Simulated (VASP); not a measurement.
**Ti2C: work function with PBE**

Slab: Ti2C, a slab with vacuum.

```
CELL_PARAMETERS angstrom
3.08140 0.00000 0.00000
-1.54070 2.66857 0.00000
0.00000 0.00000 26.90439
ATOMIC_POSITIONS crystal
Ti 0.33333 0.66667 0.27876
Ti 0.66667 0.33333 0.36339
Ti 0.00000 0.00000 0.45769
Ti 0.33333 0.66667 0.54231
Ti 0.66667 0.33333 0.63661
Ti 0.00000 0.00000 0.72124
C 0.00000 0.00000 0.32108
C 0.66667 0.33333 0.50000
C 0.33333 0.66667 0.67892
```

The cell isn't the ideal one: the (0 0 1) slab of Ti2C, cut from the database cell, not relaxed.

- Program: VASP 6.6.1
- Task: work function
- Functional: PBE
- Potentials or basis: VASP PAW PBE potentials, release 64 (Ti_sv, C)
- Cutoff: 520 eV
- k mesh: 10 × 10 × 1
- Occupations: gaussian, width 0.05 eV
- Spin: no spin polarisation
- Dipole correction: yes
- Further INCAR settings: ALGO = Normal; EDIFF = 1e-07

```
Largest force                   : 0.465 eV/Å
Band gap on the k mesh          : none (metal or under the smearing width)
Work function of the upper face : 4.53 eV
Work function of the lower face : 4.53 eV
```

Forces in eV/Å, atoms in the order of the input:
```
Ti   0.000  0.000  0.300
Ti   0.000  0.000  0.154
Ti   0.000  0.000 -0.068
Ti   0.000  0.000  0.068
Ti   0.000  0.000 -0.154
Ti   0.000  0.000 -0.300
C    0.000  0.000 -0.465
C    0.000  0.000  0.000
C    0.000  0.000  0.465
```

Levels at points of the mesh, in eV from the Fermi level:
```csv
k point,band 37,band 38,band 39,band 40,band 41,band 42,band 43,band 44,band 45,band 46
"(0.00, 0.00, 0.00)",-1.81,-1.30,-0.55,-0.47,0.29,0.54,0.54,0.57,0.67,0.67
"(0.50, 0.00, 0.00)",-1.57,-1.43,-1.29,-0.92,-0.88,0.26,0.35,0.40,0.68,1.93
```

Run time: 3.9 min on 1 thread of AMD EPYC 9R45 96-Core Processor (Zen 5), on a shared host, peak memory 0.35 GiB.
